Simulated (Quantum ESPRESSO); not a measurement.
# P2W (C2/m) in Quantum ESPRESSO: tuning mixing beta

Aim: find the choice of mixing beta that runs P2W fastest, at LDA. This setting moves, with any that are tied to it; all else stays.

Everything below comes from runs of Quantum ESPRESSO 7.5. Logs are shortened: lines on timing, memory, paths and dates and some standing lists are left out, and cuts for length are marked.

## 1. The structure

Symmetry: C2/m, No. 12, monoclinic system. The conventional cell has a = 8.500 Å, b = 3.168 Å, c = 7.466 Å, α = 90.00°, β = 119.37°, γ = 90.00°. Around W (site symmetry m) lie 8 P at 2.46 to 2.64 Å. P (site symmetry m) is surrounded by 5 W at 2.49 to 2.64 Å and 3 P at 2.76 to 2.78 Å. P (site symmetry m) is surrounded by 1 P at 2.19 Å and 3 W at 2.46 to 2.48 Å.

## 2. With mixing beta 0.05

Input file pw.in:

```
&CONTROL
  calculation = 'scf'
  prefix = 'pwscf'
  outdir = './tmp'
  pseudo_dir = './pseudo'
  tprnfor = .true.
  tstress = .true.
  disk_io = 'nowf'
/
&SYSTEM
  ibrav = 0
  nat = 6
  ntyp = 2
  ecutwfc = 70
  nbnd = 33
  occupations = 'smearing'
  smearing = 'mv'
  degauss = 0.00999582
/
&ELECTRONS
  conv_thr = 1.2d-09
  electron_maxstep = 80
  mixing_beta = 0.05
/
ATOMIC_SPECIES
W    183.8400 W.upf
P     30.9738 P.upf
CELL_PARAMETERS angstrom
   4.2500000000   -1.5840000000    0.0000000000
   4.2500000000    1.5840000000    0.0000000000
  -3.6613405039    0.0000000000    6.5065921737
ATOMIC_POSITIONS crystal
W      0.1582000000    0.1582000000    0.7065000000
W      0.8418000000    0.8418000000    0.2935000000
P      0.4012000000    0.4012000000    0.6032000000
P      0.5988000000    0.5988000000    0.3968000000
P      0.8620000000    0.8620000000    0.9759000000
P      0.1380000000    0.1380000000    0.0241000000
K_POINTS automatic
9 9 4 0 0 0
```

Potentials or basis: PseudoDojo 0.4.1 SR LDA standard.

Run with:

```sh
$ OMP_NUM_THREADS=1 mpirun -n 8 pw.x -nk 4 -in pw.in > pw.out
```

Run time: 3.4 min. Hardware: 8 MPI ranks of Arm Neoverse N1, host not shared; peak memory 0.8 GiB.

It converged, with:

- Free energy: -4891.9472 eV
- Pressure: -6.0 GPa
- Largest force: 0.185 eV/Å
- Band gap on the k mesh: none (metal or under the smearing width)

## 3. With mixing beta 0.1

Changes to pw.in since step 2:

```diff
@@ -22,3 +22,3 @@
   electron_maxstep = 80
-  mixing_beta = 0.05
+  mixing_beta = 0.1
 /
```

Potentials or basis: PseudoDojo 0.4.1 SR LDA standard.

Run with:

```sh
$ OMP_NUM_THREADS=1 mpirun -n 8 pw.x -nk 4 -in pw.in > pw.out
```

Wall time 3.1 min (8 MPI ranks of Arm Neoverse N1, host not shared); peak memory 0.8 GiB.

It converged, with:

```
Free energy            : -4891.9472 eV
Pressure               : -6.0 GPa
Largest force          : 0.185 eV/Å
Band gap on the k mesh : none (metal or under the smearing width)
```

## 4. With mixing beta 0.2

Changes to pw.in since step 3:

```diff
@@ -22,3 +22,3 @@
   electron_maxstep = 80
-  mixing_beta = 0.1
+  mixing_beta = 0.2
 /
```

Run with:

```sh
$ OMP_NUM_THREADS=1 mpirun -n 8 pw.x -nk 4 -in pw.in > pw.out
```

It took 2.4 min on 8 MPI ranks of Arm Neoverse N1, host not shared; peak memory 0.8 GiB.

It converged, with:

```yaml
Free_energy: -4891.9472 eV
Pressure: -6.0 GPa
Largest_force: 0.185 eV/Å
Band_gap_on_the_k_mesh: none (metal or under the smearing width)
```

## 5. With mixing beta 0.3

Changes to pw.in since step 4:

```diff
@@ -22,3 +22,3 @@
   electron_maxstep = 80
-  mixing_beta = 0.2
+  mixing_beta = 0.3
 /
```

Run with:

```sh
$ OMP_NUM_THREADS=1 mpirun -n 8 pw.x -nk 4 -in pw.in > pw.out
```

It took 2.2 min on 8 MPI ranks of Arm Neoverse N1, host not shared; peak memory 0.8 GiB.

The run converged. Its results:

- Free energy: -4891.9472 eV
- Pressure: -6.0 GPa
- Largest force: 0.185 eV/Å
- Band gap on the k mesh: none (metal or under the smearing width)

## 6. With mixing beta 0.5

Changes to pw.in since step 5:

```diff
@@ -22,3 +22,3 @@
   electron_maxstep = 80
-  mixing_beta = 0.3
+  mixing_beta = 0.5
 /
```

Potentials or basis: PseudoDojo 0.4.1 SR LDA standard.

Run with:

```sh
$ OMP_NUM_THREADS=1 mpirun -n 8 pw.x -nk 4 -in pw.in > pw.out
```

Wall time 1.9 min (8 MPI ranks of Arm Neoverse N1, host not shared); peak memory 0.8 GiB.

The run converged. Its results:

| Quantity | Value |
| --- | --- |
| Free energy | -4891.9472 eV |
| Pressure | -6.0 GPa |
| Largest force | 0.185 eV/Å |
| Band gap on the k mesh | none (metal or under the smearing width) |

## 7. With mixing beta 0.7

Changes to pw.in since step 6:

```diff
@@ -22,3 +22,3 @@
   electron_maxstep = 80
-  mixing_beta = 0.5
+  mixing_beta = 0.7
 /
```

Run with:

```sh
$ OMP_NUM_THREADS=1 mpirun -n 8 pw.x -nk 4 -in pw.in > pw.out
```

It took 2 min on 8 MPI ranks of Arm Neoverse N1, host not shared; peak memory 0.8 GiB.

The run converged. Its results:

| Property | Result |
| --- | --- |
| Free energy | -4891.9472 eV |
| Pressure | -6.0 GPa |
| Largest force | 0.185 eV/Å |
| Band gap on the k mesh | none (metal or under the smearing width) |

## 8. With mixing beta 0.9

Changes to pw.in since step 7:

```diff
@@ -22,3 +22,3 @@
   electron_maxstep = 80
-  mixing_beta = 0.7
+  mixing_beta = 0.9
 /
```

Potentials or basis: PseudoDojo 0.4.1 SR LDA standard.

Run with:

```sh
$ OMP_NUM_THREADS=1 mpirun -n 8 pw.x -nk 4 -in pw.in > pw.out
```

pw.out:

```text
This program is part of the open-source Quantum ESPRESSO suite
     for quantum simulation of materials; please cite
         "P. Giannozzi et al., J. Phys.:Condens. Matter 21 395502 (2009);
         "P. Giannozzi et al., J. Phys.:Condens. Matter 29 465901 (2017);
         "P. Giannozzi et al., J. Chem. Phys. 152 154105 (2020);
     in publications or presentations arising from this work. More details at

     Message from routine setup:
     using ibrav=0 with symmetry is DISCOURAGED, use correct ibrav instead

     K-points division:     npool     =       4
     Subspace diagonalization in iterative solution of the eigenvalue problem:
     a serial algorithm will be used

     --------------------
     sticks:   dense  smooth     PW     G-vecs:    dense   smooth      PW
     Min         530     530    163                23349    23349    4047
     Max         531     531    164                23354    23354    4048
     Sum        1061    1061    327                46703    46703    8095

     Using Slab Decomposition

     bravais-lattice index     =            0
     lattice parameter (alat)  =       8.5710  a.u.
     unit-cell volume          =     591.1862 (a.u.)^3
     number of atoms/cell      =            6
     number of atomic types    =            2
     number of electrons       =        48.00
     number of Kohn-Sham states=           33
     kinetic-energy cutoff     =      70.0000  Ry
     charge density cutoff     =     280.0000  Ry
     scf convergence threshold =      1.2E-09
     mixing beta               =       0.9000
     number of iterations used =            8  plain     mixing
     Exchange-correlation= SLA  PW   NOGX NOGC
                           (   1   4   0   0   0   0   0)

     celldm(1)=   8.571019  celldm(2)=   0.000000  celldm(3)=   0.000000
     celldm(4)=   0.000000  celldm(5)=   0.000000  celldm(6)=   0.000000

     crystal axes: (cart. coord. in units of alat)
               a(1) = (   0.937034  -0.349238   0.000000 )
               a(2) = (   0.937034   0.349238   0.000000 )
               a(3) = (  -0.807247   0.000000   1.434564 )

     reciprocal axes: (cart. coord. in units 2 pi/alat)
               b(1) = (  0.533599 -1.431688  0.300263 )
               b(2) = (  0.533599  1.431688  0.300263 )
               b(3) = ( -0.000000  0.000000  0.697076 )

     PseudoPot. # 1 for W  read from file:
     W.upf
     Pseudo is Norm-conserving + core correction, Zval = 14.0
     Generated using ONCVPSP code by D. R. Hamann
     Using radial grid of 1380 points,  8 beta functions with:
                l(1) =   0
                l(2) =   0
                l(3) =   1
                l(4) =   1
                l(5) =   2
                l(6) =   2
                l(7) =   3
                l(8) =   3

     PseudoPot. # 2 for P  read from file:
     P.upf
     Pseudo is Norm-conserving + core correction, Zval =  5.0
     Generated using ONCVPSP code by D. R. Hamann
     Using radial grid of 1298 points,  6 beta functions with:
                l(1) =   0
                l(2) =   0
                l(3) =   1
                l(4) =   1
                l(5) =   2
                l(6) =   2

     atomic species   valence    mass     pseudopotential
     W                14.00   183.84000     W ( 1.00)
     P                 5.00    30.97380     P ( 1.00)

      4 Sym. Ops., with inversion, found

   Cartesian axes

     site n.     atom                  positions (alat units)
         1        W      tau(   1) = (  -0.2738426   0.0000000   1.0135197  )
         2        W      tau(   2) = (   1.3406634   0.0000000   0.4210446  )
         3        P      tau(   3) = (   0.2649446  -0.0000000   0.8653292  )
         4        P      tau(   4) = (   0.8018763   0.0000000   0.5692351  )
         5        P      tau(   5) = (   0.8276541   0.0000000   1.3999913  )
         6        P      tau(   6) = (   0.2391667   0.0000000   0.0345730  )

     number of k points=    95  Marzari-Vanderbilt smearing, width (Ry)=  0.0100
                       cart. coord. in units 2pi/alat
        k(    1) = (   0.0000000   0.0000000   0.0000000), wk =   0.0061728
        k(    2) = (   0.0000000   0.0000000   0.1742689), wk =   0.0123457
        k(    3) = (   0.0000000   0.0000000  -0.3485379), wk =   0.0061728
        k(    4) = (   0.0592887   0.1590764   0.0333625), wk =   0.0246914
        k(    5) = (   0.0592887   0.1590764   0.2076314), wk =   0.0246914
        k(    6) = (   0.0592887   0.1590764  -0.3151754), wk =   0.0246914
[... 87 lines left out ...]
        k(   94) = (  -0.0000000  -1.2726116   0.1742689), wk =   0.0246914
        k(   95) = (  -0.0000000  -1.2726116  -0.3485379), wk =   0.0123457

     Dense  grid:    46703 G-vectors     FFT dimensions: (  45,  45,  75)

     Initial potential from superposition of free atoms

     starting charge      47.9987, renormalised to      48.0000
     Starting wfcs are   36 randomized atomic wfcs

     Self-consistent Calculation

     iteration #  1     ecut=    70.00 Ry     beta= 0.90
     Davidson diagonalization with overlap
     ethr =  1.00E-02,  avg # of iterations =  3.7

     Threshold (ethr) on eigenvalues was too large:
     Diagonalizing with lowered threshold

     Davidson diagonalization with overlap
     ethr =  2.31E-04,  avg # of iterations =  6.3

     total energy              =    -359.52518973 Ry
     estimated scf accuracy    <       0.11853419 Ry

     iteration #  2     ecut=    70.00 Ry     beta= 0.90
     Davidson diagonalization with overlap
     ethr =  2.47E-04,  avg # of iterations =  3.7
[... 11 lines left out ...]
     iteration #  4     ecut=    70.00 Ry     beta= 0.90
     Davidson diagonalization with overlap
     ethr =  2.47E-04,  avg # of iterations =  2.1

     total energy              =    -359.54958800 Ry
     estimated scf accuracy    <       0.00646464 Ry

     iteration #  5     ecut=    70.00 Ry     beta= 0.90
     Davidson diagonalization with overlap
     c_bands:  1 eigenvalues not converged
     ethr =  1.35E-05,  avg # of iterations =  7.4

     total energy              =    -359.55113063 Ry
     estimated scf accuracy    <       0.00148254 Ry

     iteration #  6     ecut=    70.00 Ry     beta= 0.90
     Davidson diagonalization with overlap
     c_bands:  1 eigenvalues not converged
     ethr =  3.09E-06,  avg # of iterations =  4.1

     total energy              =    -359.55146263 Ry
     estimated scf accuracy    <       0.00012193 Ry

     iteration #  7     ecut=    70.00 Ry     beta= 0.90
     Davidson diagonalization with overlap
     ethr =  2.54E-07,  avg # of iterations =  2.1

     total energy              =    -359.55148579 Ry
     estimated scf accuracy    <       0.00000945 Ry
[... 19 lines left out ...]
     total energy              =    -359.55148770 Ry
     estimated scf accuracy    <          1.7E-09 Ry

     iteration # 11     ecut=    70.00 Ry     beta= 0.90
     Davidson diagonalization with overlap
     ethr =  3.54E-12,  avg # of iterations =  2.0

     End of self-consistent calculation

          k = 0.0000 0.0000 0.0000 (  5853 PWs)   bands (ev):

   -58.7993 -58.7862 -23.2519 -23.0222 -23.0139 -22.9967 -22.9887 -22.9796
     0.0208   2.3747   4.5417   6.8895   7.6712   8.7823   9.0230  11.6579
    11.8726  11.8741  12.1356  12.4398  13.1114  13.2733  13.7086  15.1029
    15.8454  16.4482  17.1886  18.3680  19.0171  19.3490  19.9507  19.9789
    20.0775

          k = 0.0000 0.0000 0.1743 (  5836 PWs)   bands (ev):
[... 745 lines left out ...]
   -58.7981 -58.7851 -23.2470 -23.0449 -23.0325 -23.0171 -22.9949 -22.9787
     2.1154   2.3385   3.4848   4.1444   7.9483   8.4403  11.2284  11.3747
    11.8999  12.1609  12.1627  13.0212  13.1300  13.6920  14.2640  14.4159
    16.1635  16.3550  17.3759  17.6600  18.0689  18.4436  18.5761  19.1116
    19.9508

     the Fermi energy is    15.4188 ev

!    total energy              =    -359.55148771 Ry
     estimated scf accuracy    <          2.4E-11 Ry
     smearing contrib. (-TS)   =       0.00004452 Ry
     internal energy E=F+TS    =    -359.55153223 Ry

     The total energy is F=E-TS. E is the sum of the following terms:
     one-electron contribution =     -71.58361292 Ry
     hartree contribution      =      60.36873179 Ry
     xc contribution           =     -82.85311807 Ry
     ewald contribution        =    -265.48353303 Ry

     convergence has been achieved in  11 iterations

     Forces acting on atoms (cartesian axes, Ry/au):

     atom    1 type  1   force =    -0.00183526    0.00000000   -0.00092612
     atom    2 type  1   force =     0.00183526   -0.00000000    0.00092612
     atom    3 type  2   force =     0.00175247    0.00000000   -0.00699855
     atom    4 type  2   force =    -0.00175247   -0.00000000    0.00699855
     atom    5 type  2   force =    -0.00456451    0.00000000   -0.00421880
     atom    6 type  2   force =     0.00456451   -0.00000000    0.00421880

     Total force =     0.013778     Total SCF correction =     0.000007

     Computing stress (Cartesian axis) and pressure

          total   stress  (Ry/bohr**3)                   (kbar)     P=      -60.17
  -0.00043233  -0.00000000   0.00001475          -63.60       -0.00        2.17
   0.00000000  -0.00037593  -0.00000000            0.00      -55.30       -0.00
   0.00001475   0.00000000  -0.00041887            2.17        0.00      -61.62

=------------------------------------------------------------------------------=
   JOB DONE.
=------------------------------------------------------------------------------=
```

Run time: 2.2 min. Hardware: 8 MPI ranks of Arm Neoverse N1, host not shared; peak memory 0.8 GiB.

What came out:

```yaml
Free_energy: -4891.9472 eV
Pressure: -6.0 GPa
Largest_force: 0.185 eV/Å
Band_gap_on_the_k_mesh: none (metal or under the smearing width)
```

## 9. Summary

| mixing beta | energy less the last converged row (meV/atom) | SCF cycles | wall time (s) |
| --- | --- | --- | --- |
| 0.05 | 0.00 | 20 | 200 |
| 0.1 | 0.00 | 18 | 180 |
| 0.2 | 0.00 | 13 | 140 |
| 0.3 | 0.00 | 12 | 130 |
| 0.5 | 0.00 | 10 | 120 |
| 0.7 | 0.00 | 10 | 120 |
| 0.9 | 0.00 | 11 | 130 |

Fastest here: 0.5 (120 s), level within noise with 0.3, 0.7, 0.9; slowest of those that converged: 0.05 (200 s). These are single runs, one after another on one machine, so differences under about a fifth mean little.
